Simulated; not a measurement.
# A run on NbAs2 that went wrong

The input below was meant for crystalline NbAs2, with PBE, plane waves and PAW.

```yaml
crystal:
  lattice:
    - [4.684, -1.698, 0.0]
    - [4.684, 1.698, 0.0]
    - [-3.83093, 0.0, 6.79326]
  atoms:
    - { symbol: Nb, position: [0.1574, 0.1574, 0.1965] }
    - { symbol: Nb, position: [0.8426, 0.8426, 0.8035] }
    - { symbol: As, position: [0.4059, 0.4059, 0.1084] }
    - { symbol: As, position: [0.5941, 0.5941, 0.8916] }
    - { symbol: As, position: [0.86, 0.86, 0.472] }
    - { symbol: As, position: [0.14, 0.14, 0.528] }
basis:
  ecutwfc: 420
kpoints:
  mp_grid: { grid: [12, 12, 6] }
hamiltonian:
  xc: pbe
scf:
  occupations: { method: gaussian, width: 0.1 }
  max_iter: 1
output:
  forces: true
  stress: true
  eigenvalues: true
```

Command:

```bash
dft run input.yaml --threads 1 --pin off --max-ram 2560MiB --backend cpu --events-out ev --progress --plain --runs-dir out
```

From the log (HF is the Harris–Foulkes energy, dr2 the density residual in eV):

```text
Pseudopotential: Nb, paw, valence charge 13, recommended cutoff 420 eV (normal)
Pseudopotential: As, paw, valence charge 15, recommended cutoff 420 eV (normal)
Crystal: 6 atoms, lattice volume = 108.059 Å³
Basis set: ecut = 420 eV, 2131 PW (Γ), exchange–correlation on 72×72×108 points (8 copies of the dense FFT grid, shifted against one another)
Bands: 52, of which v1, the nominal top of the filled ones, is band 43 counted from 1 (42 counted from 0)
Symmetry: 4 space group operations
Space group: C2/m (ITA 12), of the structure as read, at distance tolerance 4.8e-5 Å
k-points: 242 of 864
Initial density: superposition of atomic densities, corrected by the library's trained network
SCF iter   1: HF=-28532.314390 eV  Δρ=4.80e-3  dr2=1.12e-2
Error: did not converge after 1 iterations: dr2 = 1.12e-2 (threshold 1.00e-7), under the density mixer `msr1`, which `scf.mixing.algorithm: auto` chose by the deck's other keys (type `scf.mixing.algorithm: msr1` to keep it); raise `scf.max_iter`, which need not help a stalled SCF …
```

Problem. Why did this happen?

Solution. The fault is too few SCF iterations allowed. The limit came before the density residual met its threshold. The cure is a higher or no limit.

The change to the input:

```diff
 scf:
-  max_iter: 1
```

The mended run converges, with no gap, a largest force of 0.135 eV/Å.

The mended run took 100 s on 1 thread of Intel(R) Xeon(R) Processor @ 2.70GHz (shared host), peak memory 1.1 GiB.